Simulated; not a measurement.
**Band structure of SO2**

```
S O
1.0
     6.07000    0.00000    0.00000
     0.00000    2.97000    3.07000
     0.00000   -2.97000    3.07000
S O
2 4
Direct
  0.00000 0.00000 0.00000
  0.50000 0.50000 0.50000
  0.14000 0.26800 0.96800
  0.86000 0.96800 0.26800
  0.36000 0.76800 0.46800
  0.64000 0.46800 0.76800
```

Atoms are numbered in the order listed.

The cell comes from COD entry 9010972, which wasn't checked; take it as a given geometry.

All numbers below come from an electronic-structure code, DFT, PBE, all-electron LAPW, scalar-relativistic.

The runs use a Γ-centred 4×5×5 k mesh, Fermi–Dirac smearing of 0.01 eV, basis error target 0.5 meV/atom, no spin polarisation.

Points in fractions of the reciprocal vectors of this cell: Γ (0, 0, 0), Y (0, 0.5, 0.5), C0 (0, 0.516, 0.484), Σ0 (0, 0.484, -0.484), Z (0.5, 0, 0), A0 (0.5, 0.484, -0.484), E0 (0.5, 0.516, 0.484), T (0.5, 0.5, 0.5). The path joins them by straight lines in the order Γ–Y–C0–Σ0–Γ–Z–A0–E0–T; legs that retrace an earlier one aren't tabulated. Energies are in eV from the top of the valence band.

Problem. Metal or insulator at this level of theory?

Solution. An insulator or semiconductor: gap 2.79 eV, indirect from Y (0, 0.5, 0.5) to Γ.

Problem. Tabulate bands 26 to 33, counted from the lowest band of the run, along the path.

Solution. 
```
k (1/Å)  point  band 26  band 27  band 28  band 29  band 30  band 31  band 32  band 33
   0.00      Γ    -1.82    -1.56    -1.33    -1.17    -0.64     2.79     3.15     6.98
   0.26           -1.80    -1.52    -1.34    -1.00    -0.63     2.93     3.16     6.83
   0.51           -1.74    -1.40    -1.38    -0.58    -0.53     3.23     3.26     6.52
   0.77           -1.68    -1.45    -1.25    -0.33    -0.17     3.40     3.56     6.23
   1.02      Y    -1.66    -1.48    -1.18    -0.22     0.00     3.49     3.68     6.12
   1.03           -1.66    -1.48    -1.18    -0.22     0.00     3.49     3.68     6.12
   1.04           -1.66    -1.48    -1.18    -0.22     0.00     3.49     3.68     6.12
   1.05           -1.66    -1.48    -1.18    -0.22     0.00     3.49     3.68     6.12
   1.06     C0    -1.66    -1.48    -1.18    -0.22     0.00     3.49     3.68     6.13
   1.41           -1.80    -1.51    -1.33    -0.42    -0.26     3.32     3.50     6.64
   1.77           -2.06    -1.51    -1.51    -0.53    -0.53     3.29     3.29     7.64
   2.13           -1.80    -1.51    -1.33    -0.42    -0.26     3.32     3.50     6.64
   2.48     Σ0    -1.66    -1.48    -1.18    -0.22     0.00     3.49     3.68     6.13
   2.74           -1.78    -1.54    -1.27    -0.36    -0.13     3.34     3.56     6.57
   2.99           -2.05    -1.61    -1.42    -0.65    -0.36     3.07     3.36     7.49
   3.25           -1.90    -1.60    -1.45    -0.95    -0.56     2.86     3.20     7.24
   3.50      Γ    -1.82    -1.56    -1.33    -1.17    -0.64     2.79     3.15     6.98
   3.63           -1.85    -1.63    -1.37    -1.10    -0.63     2.80     3.14     7.07
   3.76           -1.92    -1.73    -1.48    -0.96    -0.64     2.83     3.09     7.31
   3.89           -2.04    -1.77    -1.62    -0.83    -0.67     2.88     3.02     7.66
   4.02      Z    -2.17    -1.73    -1.73    -0.73    -0.73     2.95     2.95     8.03
   4.28           -2.12    -1.61    -1.61    -0.71    -0.71     3.03     3.03     7.92
   4.53           -2.05    -1.42    -1.42    -0.57    -0.57     3.23     3.23     7.73
   4.79           -2.05    -1.37    -1.37    -0.30    -0.30     3.45     3.45     7.51
   5.05     A0    -2.07    -1.39    -1.39    -0.14    -0.14     3.56     3.56     7.40
   5.40           -2.06    -1.42    -1.38    -0.37    -0.35     3.42     3.42     7.44
   5.76           -2.07    -1.45    -1.45    -0.54    -0.54     3.33     3.33     7.47
   6.11           -2.06    -1.42    -1.38    -0.37    -0.35     3.42     3.42     7.44
   6.47     E0    -2.07    -1.39    -1.39    -0.14    -0.14     3.56     3.56     7.40
   6.48           -2.07    -1.39    -1.39    -0.13    -0.13     3.56     3.56     7.40
   6.49           -2.07    -1.39    -1.39    -0.13    -0.13     3.56     3.56     7.40
   6.50           -2.07    -1.39    -1.39    -0.13    -0.13     3.56     3.56     7.39
   6.50      T    -2.07    -1.39    -1.39    -0.13    -0.13     3.56     3.56     7.39
```

Kohn–Sham gaps of semilocal functionals usually fall short of measured ones.

The run behind this (6 atoms in its input) took 4.1 min (wall time) on 2 threads (processor not recorded). The program was a development build.
